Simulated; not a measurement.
TlNi2S2:

```xyz
5
Lattice="-1.8960 1.8960 6.3850 1.8960 -1.8960 6.3850 1.8960 1.8960 -6.3850" Properties=species:S:1:pos:R:3 pbc="T T T"
Tl    0.0000    0.0000    0.0000
Ni    1.8960    0.0000    3.1925
Ni    0.0000    1.8960    3.1925
S     0.0000    0.0000    8.1728
S     0.0000    0.0000    4.5972
```

Base run:

```yaml
Program: an electronic-structure code
Functional: BLYP
Potentials_or_basis: built-in PAW
Cutoff: "420 eV (not typed: the program's choice for these potentials)"
k_mesh: 10 × 10 × 10
Occupations: fermi-dirac, width 0.05 eV
Spin: collinear spin, ferromagnetic start
Starting_moments: "[0.0, 1.0, 1.0, 0.0, 0.0] μB"
```

Its results: band gap on the k mesh none (metal or under the smearing width); pressure 2.0 GPa; net moment 1.53 μB per cell; site moments Tl +0.01; Ni +0.60; S +0.12 μB; largest force 1.332 eV/Å.

Question: The run is repeated on the same cell with these changes: functional from BLYP to r2SCAN; cutoff from 420 eV (not typed: the program's choice for these potentials) to 500 eV (not typed: the program's choice for these potentials). What comes out?

Answer: Band gap on the k mesh none (metal or under the smearing width); pressure -3.6 GPa; net moment 2.91 μB per cell; site moments Tl +0.03; Ni +1.13; S +0.26 μB; largest force 1.454 eV/Å.

Caveats: spin-orbit coupling is left out, which moves the levels of the heavy elements; the PAW data sets come from PBE, with cores solved anew for the run's functional, which leaves a small shift of forces and pressure; forces of over 1 eV/Å show positions far from the minimum, so gaps and moduli don't describe the material at rest; the magnetic or orbital state may not be the lowest (some runs).

Wall time of the runs with 5 atoms in the input: BLYP band structure, 73 s; r2SCAN band structure, 2.6 min. They ran on 2 threads of Arm Neoverse V1. Launch command: `dft run input.yaml --threads 2 --pin off --max-ram 5632MiB --backend cpu --events-out ev --progress --plain --runs-dir out`. The times give a sense of scale, and aren't a controlled comparison. The hosts were shared, and the program was a development build.
